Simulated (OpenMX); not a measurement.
FePt (Tetraferroplatinum) under changes of volume

One of the cells (13.796 Å³/atom); the others are scaled copies at fixed shape and fractional positions:

```
Pt Fe
1.0
     2.72350    0.00000    0.00000
     0.00000    2.72350    0.00000
     0.00000    0.00000    3.72000
Pt Fe
1 1
Direct
  0.50000 0.50000 0.50000
  0.00000 0.00000 0.00000
```

| Quantity | Value |
| --- | --- |
| Program | OpenMX 3.8.5 |
| Functional | PBE |
| Potentials or basis | OpenMX 2013 PBE set, Pt7.0-s3p2d2, Fe6.0H-s2p2d1, fixed grid of 36 × 36 × 50 points |
| k mesh | 11 × 11 × 7 |
| Occupations | fermi-dirac, width 0.05 eV |
| Spin | collinear spin, ferromagnetic start |
| Starting moments | [0.0, 3.0] μB |

| volume (Å³/atom) | energy over the lowest point (meV/atom) | moment (μB per cell) |
| --- | --- | --- |
| 12.969 | ? | ? |
| 13.245 | 59.11 | 3.20 |
| 13.521 | 31.50 | 3.25 |
| 13.796 | 12.96 | 3.31 |
| 14.072 | 2.60 | 3.35 |
| 14.348 | 0.00 | 3.38 |
| 14.624 | 4.66 | 3.40 |

**Question.** What does the run at 12.969 Å³/atom give?

**Answer.** Energy over the lowest point 97.70 meV/atom; moment 3.16 μB per cell.

Worked out: A Birch-Murnaghan fit of order 3 (a polynomial in V^(-2/3)) to the other rows has its minimum at 14.31 Å³/atom with B0 = V·E''(V) = 220 GPa (rough, since the energies scatter) at fixed shape and positions, which overstates the stiffness. It gives 96.28 meV/atom at 12.969 Å³/atom, against the run's 97.70. A parabola through the other rows of the moment, of slope 0.271 μB per Å³/atom there, extrapolates to 3.13 μB, against the run's 3.16.

Energies are extrapolated to zero smearing.

Caveats: the transition metal has a single d function, too few for pressures, volumes and moments; the basis of atomic orbitals isn't converged, which shifts pressures, moduli and gaps.

Timing: 7 timed runs behind this (PBE single point; inputs of 2 atoms) took 2.8 to 3.2 min of wall time each (median 3 min), on one thread of Arm Neoverse V2. Launch command: `openmx FePt.dat -nt 1 > FePt.std`. The hosts were shared with other jobs.
